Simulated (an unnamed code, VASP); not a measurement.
# Two plane-wave programs on CuCl2

```xyz
3
Lattice="4.6093 0.0000 0.0000 0.0000 4.6093 0.0000 0.0000 0.0000 4.4024" Properties=species:S:1:pos:R:3 pbc="T T T"
Cu    0.0000    0.0000    0.0000
Cl    0.0000    2.3047    0.0000
Cl    2.3047    0.0000    0.0000
```

Change from the starting cell: volume scaled by 1.06.

Alike in both runs: task single point; functional PBE; k mesh 6 × 6 × 6; occupations fermi-dirac, width 0.05 eV; no spin polarisation.

|  | VASP | unnamed code |
| --- | --- | --- |
| version | VASP 6.6.1 | unnamed code |
| potentials or method | VASP PAW PBE potentials, release 64 (Cu, Cl) | unnamed-code PAW |
| plane-wave cutoff (eV) | 520 | 420 |
| valence electrons in the cell | 25 | 33 |

The unnamed code gave:

| Item | Value |
| --- | --- |
| gap on the k mesh at the Fermi level (eV) | none |
| pressure (GPa) | -1.5 |
| largest component of the traceless stress (GPa) | 1.70 |

Q: What did VASP give for the same quantities?

A: gap on the k mesh at the Fermi level (eV): none; pressure (GPa): -1.5; largest component of the traceless stress (GPa): 1.65.

A gap of «none» marks a metal or a gap that the smearing closes. The functional is the same, so the differences come from potentials, cutoffs and numerics. The two sets of potentials don't hold the same shells in valence.

Caveats: this functional lacks dispersion, which binds the layers, so the pressure and a relaxed spacing across them are unreliable; an odd number of electrons without spin polarisation forces a metal; a magnetic or distorted state may lie lower; the run has no spin polarisation; semilocal functionals often make such compounds metallic where correlation or magnetic order opens a gap, which also shifts bond lengths.

Cost of the runs:

|  | VASP | unnamed code |
| --- | --- | --- |
| wall time | not given | 2 s |
| run on | 1 core | 2 threads |
| processor | Intel Xeon 6975P-C (Granite Rapids) | Arm Neoverse V2 |
| launch command | `mpirun -np 1 vasp_std > vasp.out` | `dft run input.yaml --threads 2 --pin off --max-ram 5120MiB --backend cpu --events-out ev --progress --plain --runs-dir out` |

Each run was timed once on a shared host, so it is rough. A time includes anything else that the run computed. The unnamed code was a development build. These times show the scale of the cost.
